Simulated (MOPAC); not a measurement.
Settings test, MOPAC on BaAlSiH

Simulated with MOPAC 23.2.5. This is a test of settings. The cell began as a database structure and was relaxed with r2SCAN in plane waves (unnamed code). It may be hypothetical. All runs are without spin polarisation.

It is trigonal, P3m1 (No. 156); a = 4.319 Å, c = 5.253 Å in the conventional setting, 21.22 Å³ an atom. Ba has 3 H at 2.59 Å and 6 Si at 3.47–3.78 Å; Al has 1 H at 1.73 Å and 3 Si at 2.53 Å; Si has 3 Al at 2.53 Å and 6 Ba at 3.47–3.78 Å; H has 1 Al at 1.73 Å and 3 Ba at 2.59 Å.

The base run uses PM7 on a cluster of 72 atoms.

```
PM7 1SCF GRADIENTS AUX(PRECISION=6) THREADS=1
crystal as a cluster of 3x3x2 conventional cells

Ba 0.000000 1 0.000000 1 0.007155 1
Al 2.159466 1 1.246768 1 2.434932 1
Si -0.000000 1 2.493537 1 2.852626 1
H 2.159466 1 1.246768 1 0.709265 1
Ba 0.000000 1 0.000000 1 5.260435 1
Al 2.159466 1 1.246768 1 7.688212 1
Si -0.000000 1 2.493537 1 8.105906 1
H 2.159466 1 1.246768 1 5.962545 1
Ba -2.159466 1 3.740305 1 0.007155 1
Al -0.000000 1 4.987074 1 2.434932 1
Si -2.159466 1 6.233842 1 2.852626 1
H -0.000000 1 4.987074 1 0.709265 1
Ba -2.159466 1 3.740305 1 5.260435 1
Al -0.000000 1 4.987074 1 7.688212 1
Si -2.159466 1 6.233842 1 8.105906 1
H -0.000000 1 4.987074 1 5.962545 1
Ba -4.318933 1 7.480611 1 0.007155 1
Al -2.159466 1 8.727379 1 2.434932 1
Si -4.318933 1 9.974148 1 2.852626 1
H -2.159466 1 8.727379 1 0.709265 1
Ba -4.318933 1 7.480611 1 5.260435 1
Al -2.159466 1 8.727379 1 7.688212 1
Si -4.318933 1 9.974148 1 8.105906 1
[... 35 lines left out ...]
Si 6.478399 1 6.233842 1 2.852626 1
H 8.637865 1 4.987074 1 0.709265 1
Ba 6.478399 1 3.740305 1 5.260435 1
Al 8.637865 1 4.987074 1 7.688212 1
Si 6.478399 1 6.233842 1 8.105906 1
H 8.637865 1 4.987074 1 5.962545 1
Ba 4.318933 1 7.480611 1 0.007155 1
Al 6.478399 1 8.727379 1 2.434932 1
Si 4.318933 1 9.974148 1 2.852626 1
H 6.478399 1 8.727379 1 0.709265 1
Ba 4.318933 1 7.480611 1 5.260435 1
Al 6.478399 1 8.727379 1 7.688212 1
Si 4.318933 1 9.974148 1 8.105906 1
H 6.478399 1 8.727379 1 5.962545 1
Tv 12.956798 1 0.000000 1 0.000000 1
Tv -6.478399 1 11.220916 1 0.000000 1
Tv 0.000000 1 0.000000 1 10.506559 1
```

Command: `mopac run.mop`. It took 28 s on 1 thread of Arm Neoverse N1 (shared host), peak memory 0.053 GiB.

It converged with a gap of 5.03 eV. MOPAC's gap is a Hartree-Fock orbital gap, usually far wider than a measured one, and its energy is the heat of formation.

Each further run moved one setting: method (Hamiltonian); CHARGE (charge of the cell); cluster (size of the cluster in conventional cells). Changes are from the base run, which isn't itself converged in every setting; energies of another Hamiltonian, functional, basis or charge aren't compared.

| setting | how it ended | gap change (eV) | energy change (meV/atom) | time (s) |
| --- | --- | --- | --- | --- |
| method = RM1 | refused | – | – | 0.07 |
| method = PM6-D3H4 | converged | -2.40 | – | 81 |
| method = PM3 | converged | -2.45 | – | 100 |
| method = MNDOD | refused | – | – | 0.07 |
| CHARGE = 2 (poor on purpose) | refused | – | – | 0.06 |
| cluster = 1x1x1 (poor on purpose) | refused | – | – | 0.06 |

With method = RM1 nothing was computed: the Hamiltonian has no parameters for an element here. With method = MNDOD nothing was computed: the Hamiltonian has no parameters for an element here. With CHARGE = 2 nothing was computed: the program refuses a charged unit cell. With cluster = 1x1x1 nothing was computed: the program stopped at its input check.

The end of the log, shortened, for method = RM1:

```
 DATA ARE NOT AVAILABLE FOR ELEMENT NO. 13
 DATA ARE NOT AVAILABLE FOR ELEMENT NO. 14
 DATA ARE NOT AVAILABLE FOR ELEMENT NO. 56
          SOME ELEMENTS HAVE BEEN SPECIFIED FOR WHICH
          NO PARAMETERS ARE AVAILABLE.  CALCULATION STOPPED.
          Parameters for some elements are missing
           Empirical Formula: H18 Ba18 Al18 Si18  =    72 atoms
 *     Error and normal termination messages reported in this calculation     *
 * Parameters for some elements are missing                                   *
 * JOB ENDED NORMALLY                                                         *
 TOTAL JOB TIME:             0.01 SECONDS
 == MOPAC DONE ==
```

Spin-orbit coupling is left out.
